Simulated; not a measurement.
## One structure, 3 elements: TiFe, TiRu, TiOs

Plane-wave DFT with scalar-relativistic PAW potentials, cutoff 420 eV, Γ-centred meshes chosen by cell and gap, Gaussian smearing with energies taken to zero width. Every cell was relaxed (cell and atoms) in a run of its own, within the symmetry of its start. Functional: PBEsol.

All members share space group Pm-3m and the same sites; only the element on one set of sites changes (Fe, Ru, Os). Members needn't be the stable form of their composition. Energies over the elements, where given, are against the elements' standard states in the same functional (H₂, N₂, O₂ and halogens uncorrected, Hg as a solid). The first member:

Space group Pm-3m (No. 221). a = 2.916 Å, b = 2.916 Å, c = 2.916 Å, α = 90.00°, β = 90.00°, γ = 90.00°
```
atom site symmetry x y z
  Ti    1b m-3m  0.5000  0.5000  0.5000
  Fe    1a m-3m  0.0000  0.0000  0.0000
```

| compound | V (Å³/atom) | a (Å) | energy over elements (eV/atom) |
| --- | --- | --- | --- |
| TiFe | 12.40 | 2.916 | -0.476 |
| TiOs | 14.36 | 3.062 | -0.705 |

Q: Predict the member with Ru.

A: V (Å³/atom) 14.13, a (Å) 3.046, energy over elements (eV/atom) -0.755. Interpolating linearly in period between Fe and Os would give 13.38 Å³/atom (5.3 % too small), with -0.590 eV/atom over the elements. Over the whole series the volume grows at each step down the group; all are metallic on the mesh; binding against the elements is strongest for Ru. Os is hardly larger than Ru here (14.36 against 14.13 Å³/atom), as one expects from the lanthanide contraction and relativistic shrinking of 6s.

Spin-orbit coupling is left out, which matters for the bands of heavy elements.

Run times: 7 timed runs behind this needed 3.2 to 37 s of wall time each (median 4.1 s), on 1 to 4 threads of various AMD EPYC, Arm Neoverse and Intel Xeon processors (where recorded). Launch command of the longest: `dft run input.yaml --threads 1 --pin off --max-ram 2560MiB --backend cpu --events-out ev --progress --plain --runs-dir out`. Some hosts were shared with other jobs. The program was a development build.
